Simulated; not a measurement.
## Li: stiffness from a series of strains

```
CELL_PARAMETERS angstrom
-1.75000 1.75000 1.75000
1.75000 -1.75000 1.75000
1.75000 1.75000 -1.75000
ATOMIC_POSITIONS crystal
Li 0.00000 0.00000 0.00000
```

The cell is a measured one (Crystallography Open Database entry 9011628); the temperature and pressure of the measurement aren't taken into account, and nothing was relaxed.

These are results of DFT, PBE, all-electron LAPW, scalar-relativistic, not measurements.

Sampling and basis: a Γ-centred 15×15×15 k mesh, Fermi–Dirac smearing of 0.08 eV, basis error target 0.25 meV/atom, no spin polarisation.

The strain is applied along the Cartesian axes of the cell as listed (the other components stay zero). Fractional coordinates are held (clamped ions).

σ is the change of stress from the unstrained cell, whose pressure is -0.70 GPa (positive in compression); in σ tension is positive, so slopes are stress–strain coefficients at that pressure. In a metal the k mesh adds noise.

Only quantities that a quadratic follows smoothly over the whole series are listed; rougher ones are left out.

```csv
εxx = εyy,σzz (GPa),σxx (GPa)
-0.0300,-0.82,-0.75
-0.0100,-0.25,-0.23
0.0000,0.00,0.00
0.0100,0.23,0.21
0.0200,0.44,0.42
0.0300,0.62,0.61
```

**Question.** Fit the series and read off the stiffness at zero strain.

**Answer.** Least-squares fits y = p0 + p1 x + p2 x² to the rows give σzz (GPa): p1 = 24, p2 = -110; σxx (GPa): p1 = 22.6, p2 = -76. So 2 C12 = 24 GPa and C11 + C12 = 23 GPa.

**Question.** One run, at εxx = εyy = -0.0200, is withheld. Predict its row.

**Answer.** The fits give -0.52, -0.48; the run gave -0.53, -0.48.

Time and hardware: 7 timed runs behind this took 2.3 to 4.3 s of wall time each (median 4 s), on one thread of Arm Neoverse V1 or Intel Xeon Platinum 8488C (Sapphire Rapids). Launch command: `dft run input.yaml --threads 1 --pin off --max-ram 3072MiB --backend cpu --events-out ev --progress --plain --runs-dir out`. The hosts were shared with other jobs. The program was a development build.
